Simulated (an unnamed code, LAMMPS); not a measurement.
**Al2O3 with crystalline order left by the classical run (130 atoms): where an added charge goes**

Aim: add and remove one electron in Al2O3 with crystalline order left by the classical run (130 atoms), with atoms held and relaxed, and read trapping energy and localisation.

Method: Kohn-Sham DFT, PBE, PAW (set soft_2), plane waves, in the unnamed code.

### 1. The starting structure

The cell holds 130 atoms: 52 Al and 78 O. Its edges and angles: a = 11.301 Å, b = 11.301 Å, c = 11.301 Å, α = 90.0°, β = 90.0°, γ = 90.0°. 130 atoms (52 Al, 78 O) placed at random at 3.05 g/cm³, melted at 4500 K for 20 ps at fixed volume with the Morse and Coulomb pair potential with partial charges (Pedone, Malavasi, Menziani, Cormack and Segre, J. Phys. Chem. B 110, 11780 (2006)). Quenched from 4500 K to 300 K at 10 K/ps and fixed volume, held 5 ps.

What the set-up can't give: The quench rate of 10 K/ps is orders of magnitude faster than experiment, which tends to freeze in extra defects. The network of bonds at the start is that of the classical potential that made the cell, and needn't be the one that DFT or experiment would give. Sampling is at Γ alone, for a cell whose shortest periodic width is 11 Å.

### 2. Single point at the start

The forces at the start show how far the geometry lies from a minimum of this functional.

File input.yaml:

```yaml
crystal:
  lattice:
    - [11.301, 0.0, 0.0]
    - [0.0, 11.301, 0.0]
    - [0.0, 0.0, 11.301]
  atoms:
    - { symbol: Al, position: [0.03057, 0.01426, 0.57953] }
    - { symbol: Al, position: [0.57828, 0.04674, 0.168] }
    - { symbol: Al, position: [0.17417, 0.09862, 0.38369] }
    - { symbol: Al, position: [0.50011, 0.57383, 0.67051] }
    - { symbol: Al, position: [0.09116, 0.34971, 0.65217] }
    - { symbol: Al, position: [0.21207, 0.38363, 0.43517] }
    - { symbol: Al, position: [0.52807, 0.78346, 0.25177] }
    - { symbol: Al, position: [0.7869, 0.65334, 0.6415] }
    - { symbol: Al, position: [0.05432, 0.94047, 0.8455] }
    - { symbol: Al, position: [0.48383, 0.41242, 0.42528] }
    - { symbol: Al, position: [0.34524, 0.66711, 0.08055] }
    - { symbol: Al, position: [0.97741, 0.27376, 0.399] }
    - { symbol: Al, position: [0.0974, 0.25544, 0.14929] }
    - { symbol: Al, position: [0.05848, 0.46611, 0.96506] }
    - { symbol: Al, position: [0.44937, 0.00035, 0.39015] }
    - { symbol: Al, position: [0.86752, 0.0394, 0.36446] }
    - { symbol: Al, position: [0.9522, 0.1664, 0.93356] }
    - { symbol: Al, position: [0.82189, 0.19353, 0.17594] }
    - { symbol: Al, position: [0.23038, 0.58485, 0.63231] }
    - { symbol: Al, position: [0.45316, 0.88202, 0.70918] }
    - { symbol: Al, position: [0.34007, 0.41597, 0.19694] }
    - { symbol: Al, position: [0.86064, 0.39802, 0.79242] }
    - { symbol: Al, position: [0.22064, 0.84847, 0.49111] }
    - { symbol: Al, position: [0.81168, 0.80817, 0.87034] }
    - { symbol: Al, position: [0.56589, 0.31986, 0.88412] }
    - { symbol: Al, position: [0.30968, 0.12332, 0.18326] }
    - { symbol: Al, position: [0.66672, 0.39936, 0.61908] }
    - { symbol: Al, position: [0.56482, 0.13019, 0.68883] }
    - { symbol: Al, position: [0.72735, 0.77578, 0.382] }
    - { symbol: Al, position: [0.17674, 0.71222, 0.87777] }
    - { symbol: Al, position: [0.93373, 0.45995, 0.21243] }
    - { symbol: Al, position: [0.38548, 0.32351, 0.65456] }
    [... 92 atom lines left out ...]
    - { symbol: O, position: [0.3878, 0.69968, 0.30614] }
    - { symbol: O, position: [0.21812, 0.27573, 0.70704] }
    - { symbol: O, position: [0.07489, 0.64181, 0.3533] }
    - { symbol: O, position: [0.43373, 0.90162, 0.88764] }
    - { symbol: O, position: [0.88047, 0.03842, 0.62207] }
    - { symbol: O, position: [0.15441, 0.45815, 0.55878] }
kpoints:
  mp_grid: { grid: [1, 1, 1] }
hamiltonian:
  xc: pbe
scf:
  occupations: { method: fixed }
output:
  forces: true
```

Launch:

```
> dft run input.yaml --threads 4 --pin off --max-ram 12288MiB --backend cpu --events-out ev --progress --plain --runs-dir out
```

Numbers of over 12 decimals in the logs are rounded to 6 here.

The program printed:

```text
[...]
Pseudopotentials: kind: paw
Pseudopotential: Al, paw, valence charge 3, recommended cutoff 420 eV (normal), Al.paw
Pseudopotential: O, paw, valence charge 6, recommended cutoff 420 eV (normal), O.paw
[... 5 lines on functional and potentials left out ...]
Crystal: 130 atoms, lattice volume = 1443.280 Å³
Basis set: ecut = 420 eV, 28257 PW (Γ), exchange–correlation on 160×160×160 points (8 copies of the dense FFT grid, shifted against one another)
Bands: 442, of which v1, the nominal top of the filled ones, is band 312 counted from 1 (311 counted from 0)
Symmetry: 1 space group operations
Space group: P1 (ITA 1), of the structure as read, at distance tolerance 1.1e-4 Å
k-points: 1
[... 5 lines on functional and potentials left out ...]
Initial density: superposition of atomic densities (neutral atoms: chi_scale 0, normalization atom), corrected by the library's trained network
Initial wavefunctions: pseudopotential atomic-orbital guess
[...]
SCF iter   1: F=—  HF=-72382.738311 eV  |F-HF|=—  |Δ(HF+E_count)|=         —  Δρ=2.25e-3  dr2=9.34e-2  ethr=1.77e-3  ⟨swp⟩=5.0  Hψ=1420  notcnv=0  defer=126
preconditioner: auto → Resta (q_TF=auto, 2.372 Å⁻¹)  ε∞=3.5  [insulator: Δε(μ)=3.223 eV  Ē_g=15.540 eV  n_scr=340 (ndim 8)  ℏωp=24.4 eV  f_vac=0.031  ε∞_Penn≈3.5]
SCF iter   2: F=—  HF=-72382.730192 eV  |F-HF|=—  |Δ(HF+E_count)|=   8.12e-3  Δρ=1.22e-3  dr2=2.12e-2  ethr=1.50e-5  ⟨swp⟩=3.0  Hψ=691  notcnv=0  defer=128
SCF iter   3: F=—  HF=-72382.733807 eV  |F-HF|=—  |Δ(HF+E_count)|=   3.61e-3  Δρ=5.18e-4  dr2=5.61e-3  ethr=3.39e-6  ⟨swp⟩=2.0  Hψ=559  notcnv=0  defer=94
automatic band count: iteration 3 solves 408 bands in place of 442: the levels show a gap, and the empty bands left out lie too high to hold charge; the band table lists the bands solved (type scf.n_extra_bands for more)
SCF iter   4: F=—  HF=-72382.734200 eV  |F-HF|=—  |Δ(HF+E_count)|=   3.93e-4  Δρ=1.51e-4  dr2=3.33e-4  ethr=8.99e-7  ⟨swp⟩=2.0  Hψ=561  notcnv=0  defer=94
SCF iter   5: F=—  HF=-72382.734222 eV  |F-HF|=—  |Δ(HF+E_count)|=   2.20e-5  Δρ=9.89e-5  dr2=1.16e-4  ethr=5.34e-8  ⟨swp⟩=2.0  Hψ=590  notcnv=0  defer=92
SCF iter   6: F=—  HF=-72382.734226 eV  |F-HF|=—  |Δ(HF+E_count)|=   3.73e-6  Δρ=2.66e-5  dr2=1.04e-5  ethr=1.86e-8  ⟨swp⟩=2.0  Hψ=576  notcnv=0  defer=89
SCF iter   7: F=—  HF=-72382.732468 eV  |F-HF|=—  |Δ(HF+E_count)|=   1.76e-3  Δρ=1.27e-5  dr2=1.92e-6  ethr=1.66e-9  ⟨swp⟩=2.0  Hψ=720  notcnv=0  defer=89
SCF iter   8: F=—  HF=-72382.732469 eV  |F-HF|=—  |Δ(HF+E_count)|=   1.20e-6  Δρ=6.56e-6  dr2=5.35e-7  ethr=3.07e-10  ⟨swp⟩=2.0  Hψ=586  notcnv=0  defer=89
SCF iter   9: F=-72382.732470 eV  HF=-72382.732470 eV  |F-HF|=2.56e-8  |Δ(HF+E_count)|=   1.33e-7  Δρ=2.72e-6  dr2=8.11e-8  ethr=1.60e-11  ⟨swp⟩=3.0  Hψ=1433  notcnv=0
SCF 1 converged in 9 iterations: F = -72382.732470 eV  dr2 = 8.11e-8
[...]
SCF converged after 9 iterations
Free energy (F): -72382.732470 eV
Harris-Foulkes:  -72382.732470 eV  (|F-HF|=2.56e-8)
Internal energy: -72382.732470 eV  (E = F + TS)
E sigma→0 (E₀):  -72382.732470 eV
Fermi energy:    5.453079 eV
--- Per-component energies (eV) ---
[...]
Σ components = -72382.732470   (vs F -72382.732470, Δ=0.00e0)
--- Forces (eV/Å), atoms counted from 1 ---
  atom   1  Al     2.11797206    -0.08719883     0.13041566
  atom   2  Al    -1.12862307    -0.98038063    -0.48511192
  atom   3  Al    -1.09182627    -0.67282458    -0.31897763
  atom   4  Al     0.45592526     0.89690602    -0.43776429
[...]
atom 130  O     -0.46002123     1.24317423    -0.12587172
  max |Σ_I F_I| component: 3.04e-4 eV/Å
```

The job ended after 21 s (4 threads of Intel Xeon at 2.80GHz (Skylake/Cascade Lake), shared host; peak memory 1.8 GiB).

The r.m.s. force at the start is 0.93 eV/Å.

### 3. Relaxation

The atoms are relaxed in the fixed cell, aiming at the force tolerance of the input.

File input.yaml:

```yaml
crystal:
  lattice:
    - [11.301, 0.0, 0.0]
    - [0.0, 11.301, 0.0]
    - [0.0, 0.0, 11.301]
  atoms:
    [... the 130 atom lines of step 2 ...]
kpoints:
  mp_grid: { grid: [1, 1, 1] }
hamiltonian:
  xc: pbe
scf:
  occupations: { method: fixed }
output:
  forces: true
relax:
  f_tol: 0.05
  max_steps: 120
```

The program printed:

```text
[...]
Crystal: 130 atoms, lattice volume = 1443.280 Å³
Basis set: ecut = 420 eV, 28257 PW (Γ), exchange–correlation on 160×160×160 points (8 copies of the dense FFT grid, shifted against one another)
Bands: 442, of which v1, the nominal top of the filled ones, is band 312 counted from 1 (311 counted from 0)
Symmetry: 1 space group operations
[...]
k-points: 1
[...]
SCF iter   1: F=—  HF=-72382.738311 eV  |F-HF|=—  |Δ(HF+E_count)|=         —  Δρ=2.25e-3  dr2=9.34e-2  ethr=1.77e-3  ⟨swp⟩=5.0  Hψ=1420  notcnv=0  defer=126
[...]
SCF iter   6: F=-72382.732466 eV  HF=-72382.732463 eV  |F-HF|=2.41e-6  |Δ(HF+E_count)|=   4.04e-6  Δρ=2.65e-5  dr2=1.04e-5  ethr=1.00e-8  ⟨swp⟩=2.0  Hψ=1300  notcnv=0
SCF 1 converged in 6 iterations: F = -72382.732466 eV  dr2 = 1.04e-5
[...]
relax step   1: F+E_penalty+E_count = -72382.73246586 eV  Δ(F+E_penalty+E_count) = +0.000e0 eV  max|allowed force component| = 2.804e0 eV/Å  Δτ_max = 0.0000 Å  (6 SCF iters, dr2 threshold 6.25e-5 eV, accepted)
[...]
relax step   2: F+E_penalty+E_count = -72387.27297772 eV  Δ(F+E_penalty+E_count) = -4.541e0 eV  max|allowed force component| = 1.525e0 eV/Å  Δτ_max = 0.1287 Å  (6 SCF iters, dr2 threshold 1.00e-4 eV, accepted)
[...]
relax step   3: F+E_penalty+E_count = -72390.59009374 eV  Δ(F+E_penalty+E_count) = -3.317e0 eV  max|allowed force component| = 5.036e-1 eV/Å  Δτ_max = 0.2000 Å  (7 SCF iters, dr2 threshold 1.00e-4 eV, accepted)
[...]
relax step   4: F+E_penalty+E_count = -72391.40911994 eV  Δ(F+E_penalty+E_count) = -8.190e-1 eV  max|allowed force component| = 2.919e-1 eV/Å  Δτ_max = 0.2000 Å  (7 SCF iters, dr2 threshold 2.77e-5 eV, accepted)
[...]
relax step   5: F+E_penalty+E_count = -72391.61158324 eV  Δ(F+E_penalty+E_count) = -2.025e-1 eV  max|allowed force component| = 5.171e-2 eV/Å  Δτ_max = 0.2000 Å  (7 SCF iters, dr2 threshold 9.29e-6 eV, accepted)
[...]
relax step   6: F+E_penalty+E_count = -72391.61675654 eV  Δ(F+E_penalty+E_count) = -5.173e-3 eV  max|allowed force component| = 1.505e-2 eV/Å  Δτ_max = 0.0194 Å  (8 SCF iters, accepted)
SCF converged after 8 iterations
Free energy (F): -72391.616757 eV
[...]
Internal energy: -72391.616757 eV  (E = F + TS)
E sigma→0 (E₀):  -72391.616757 eV
Fermi energy:    5.145147 eV
[...]
Σ components = -72391.616757   (vs F -72391.616757, Δ=0.00e0)
--- Forces (eV/Å), atoms counted from 1 ---
  atom   1  Al     0.00146444    -0.00467557    -0.00270722
  atom   2  Al     0.00129314    -0.00456169    -0.00016903
  atom   3  Al    -0.00649346    -0.00085385     0.00352252
  atom   4  Al    -0.00339692    -0.00121997     0.00179722
[...]
atom 130  O      0.00163103     0.00286337    -0.00161070
  max |Σ_I F_I| component: 1.65e-4 eV/Å
--- Relaxed structure (6 steps of the walk, 6 accepted, 0 SCFs on fresh bases) ---
  F+E_penalty+E_count = -72391.61675654 eV   max|allowed force component| = 1.505e-2 eV/Å
  atoms:
    - { symbol: Al, position: [0.034508, 0.025154, 0.581739] }
    - { symbol: Al, position: [0.571033, 0.043195, 0.160384] }
    - { symbol: Al, position: [0.174303, 0.094177, 0.378415] }
    - { symbol: Al, position: [0.495018, 0.576583, 0.674425] }
[...]
- { symbol: O, position: [0.151800, 0.455784, 0.559533] }
```

Run time: 2 min. Hardware: 4 threads; peak memory 1.8 GiB.

The relaxation converged after 6 steps, 8.88 eV below its start, with a largest force component of 0.015 eV/Å.

[end of part 1 of 4]

[Logs are printed without paths, hosts, clocks, repeated set-up lines and the standing remarks that a program may print on its own settings, such as how far it seeks lower states.]

[Hosts, paths, dates, database ids (printed as entryN), source tags and the programs' standing remarks are cut or masked in the printed files.]
